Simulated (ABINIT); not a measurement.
ZrB:

```xyz
2
Lattice="0.0000 2.3250 2.3250 2.3250 0.0000 2.3250 2.3250 2.3250 0.0000" Properties=species:S:1:pos:R:3 pbc="T T T"
Zr    0.0000    0.0000    0.0000
B     2.3250    2.3250    2.3250
```

| Property | Result |
| --- | --- |
| Program | ABINIT 10.8.3 (patched build) |
| Task | relaxation of cell and atoms |
| Functional | PBE |
| Potentials or basis | JTH PAW PBE v2.0 |
| Cutoff | 463 eV |
| k mesh | 10 × 10 × 10 |
| Occupations | fermi-dirac, width 0.05 eV |
| Spin | no spin polarisation |

At the start: pressure 34.6 GPa; volume 12.57 Å³/atom.

**Question.** How do energy, volume and symmetry change on relaxing?

**Answer.** Over 5 steps the energy falls by 206.4 meV/atom and the volume is 14.74 Å³/atom (+17.3 %); space group Fm-3m (No. 225, to 0.05 Å).

The path:
```
step  energy change (eV)  largest force (eV/Å)  pressure (GPa)  volume (Å³)
   1              0.0000                0.0000           34.60        25.14
   2             -0.3659                0.0000            9.86        27.89
   3             -0.4118                0.0000            1.41        29.23
   4             -0.4129                0.0000            0.08        29.47
   5             -0.4129                0.0000            0.00        29.49
```

Final structure:
```
CELL_PARAMETERS angstrom
0.00000 2.45208 2.45208
2.45208 0.00000 2.45208
2.45208 2.45208 0.00000
ATOMIC_POSITIONS crystal
Zr 0.00000 0.00000 0.00000
B 0.50000 0.50000 0.50000
```

Caveat: the volume moved by over 15 %.

Cost: the PBE cell relaxation behind this (2 atoms in its input) took 35 s of wall time on one thread of Intel Xeon 6975P-C (Granite Rapids). Launch command: `abinit run.abi > log 2>&1`. The host was shared with other jobs, which can slow a run.
